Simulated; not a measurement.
# Computed properties of ZrP2 (Pnma)

Measured values to be reproduced:
- lattice constant a: 6.4933 ± 0.0002 Å (a, Pnma setting; powder XRD; “Extremely large magnetoresistance from electron-hole compensation in the nodal loop semimetal ZrP2”, 2021, arxiv:2103.13515)
- lattice constant b: 3.512 ± 0.0001 Å (b, Pnma setting; powder XRD; “Extremely large magnetoresistance from electron-hole compensation in the nodal loop semimetal ZrP2”, 2021, arxiv:2103.13515)
- lattice constant c: 8.7431 ± 0.0003 Å (c, Pnma setting; powder XRD; “Extremely large magnetoresistance from electron-hole compensation in the nodal loop semimetal ZrP2”, 2021, arxiv:2103.13515)

The calculated numbers come from an electronic-structure code. The values are computed, non-magnetic.

ZrP2 (started from an entry of an open crystallographic database), relaxed with r2SCAN. Space group Pnma (No. 62), orthorhombic; a = 6.518 Å, b = 3.530 Å, c = 8.791 Å in the conventional setting, 16.86 Å³ an atom. Around Zr lie 9 P at 2.71–2.82 Å; around P lie 5 Zr at 2.71–2.82 Å and 2 P at 2.77 Å; around P lie 4 P at 2.36–2.77 Å and 4 Zr at 2.72–2.76 Å.

```
CELL_PARAMETERS angstrom
6.51846 0.00000 0.00000
0.00000 3.52991 0.00000
0.00000 0.00000 8.79141
ATOMIC_POSITIONS crystal
Zr 0.28206 0.25000 0.16252
Zr 0.21794 0.75000 0.66252
Zr 0.78206 0.25000 0.33748
Zr 0.71794 0.75000 0.83748
P 0.90269 0.25000 0.64554
P 0.59731 0.75000 0.14554
P 0.40269 0.25000 0.85446
P 0.09731 0.75000 0.35446
P 0.89293 0.25000 0.03954
P 0.60707 0.75000 0.53954
P 0.39293 0.25000 0.46046
P 0.10707 0.75000 0.96046
```

Relaxed lattice by functional, symmetry kept:
```json
{"functional": "PBE", "k mesh": "4×6×4", "a (Å)": "6.503", "b (Å)": "3.522", "c (Å)": "8.804", "volume (Å³/atom)": "16.80"}
{"functional": "r2SCAN", "k mesh": "4×6×4", "a (Å)": "6.518", "b (Å)": "3.530", "c (Å)": "8.791", "volume (Å³/atom)": "16.86"}
{"functional": "PBEsol", "k mesh": "4×6×4", "a (Å)": "6.422", "b (Å)": "3.472", "c (Å)": "8.730", "volume (Å³/atom)": "16.22"}
{"functional": "LDA", "k mesh": "4×6×4", "a (Å)": "6.389", "b (Å)": "3.452", "c (Å)": "8.681", "volume (Å³/atom)": "15.96"}
```

On this one geometry the levels give:
```json
{"level": "LDA", "k mesh": "4×8×4", "gap (eV)": "none (overlap 0.40)", "kind": "–", "edges": "–", "least direct gap (eV)": "–", "rough cost": "40 core-seconds"}
{"level": "PBE", "k mesh": "4×8×4", "gap (eV)": "none (overlap 0.40)", "kind": "–", "edges": "–", "least direct gap (eV)": "–", "rough cost": "70 core-seconds"}
{"level": "PBE+SOC", "k mesh": "4×8×4", "gap (eV)": "none (overlap 0.39)", "kind": "–", "edges": "–", "least direct gap (eV)": "–", "rough cost": "5 core-minutes"}
{"level": "r2SCAN", "k mesh": "4×8×4", "gap (eV)": "none (overlap 0.46)", "kind": "–", "edges": "–", "least direct gap (eV)": "–", "rough cost": "80 core-seconds"}
```
All runs use a smearing of 0.02 eV.
Wave cutoffs: 420 eV, 500 eV (r2SCAN).
Points off the special ones are mesh points or PBE's searched band edges, reused at the other levels.
Costs come from shared machines and give only the order; PBE's includes the band path. The runs had 4 threads of Intel(R) Xeon(R) Platinum 8259CL CPU @ 2.50GHz (Skylake/Cascade Lake), with other jobs on the host.

With r2SCAN the bands overlap by 0.46 eV (counted from 1, band 44 peaks at Γ–X (0.70 of the way from Γ) and band 45 bottoms out at k = (0, 1/8, 1/4)): no gap. With PBE+SOC the bands overlap by 0.39 eV (counted from 1, band 88 peaks at Γ–X (0.70 of the way from Γ) and band 89 bottoms out at k = (0, 1/4, 1/4)): no gap.

No level opens a gap, but no hybrid is among them, and semilocal functionals can close a real gap.

Set against measured values:
- Lattice constant a, measured 6.4933 Å: PBE 6.503 (+0.1 %), r2SCAN 6.518 (+0.4 %), PBEsol 6.422 (-1.1 %), LDA 6.389 (-1.6 %).
- Lattice constant b, measured 3.512 Å: PBE 3.522 (+0.3 %), r2SCAN 3.530 (+0.5 %), PBEsol 3.472 (-1.1 %), LDA 3.452 (-1.7 %).
- Lattice constant c, measured 8.7431 Å: PBE 8.804 (+0.7 %), r2SCAN 8.791 (+0.6 %), PBEsol 8.730 (-0.1 %), LDA 8.681 (-0.7 %).
The calculated lattice is static; the measured one holds thermal expansion and zero-point motion. Reports marked as nanostructured, strained, doped, implanted or mixed samples, and transport gaps, were set aside.

Only the levels marked +SOC include spin-orbit coupling.

Coordinates of k points refer to the reciprocal vectors of the primitive cell of the runs.
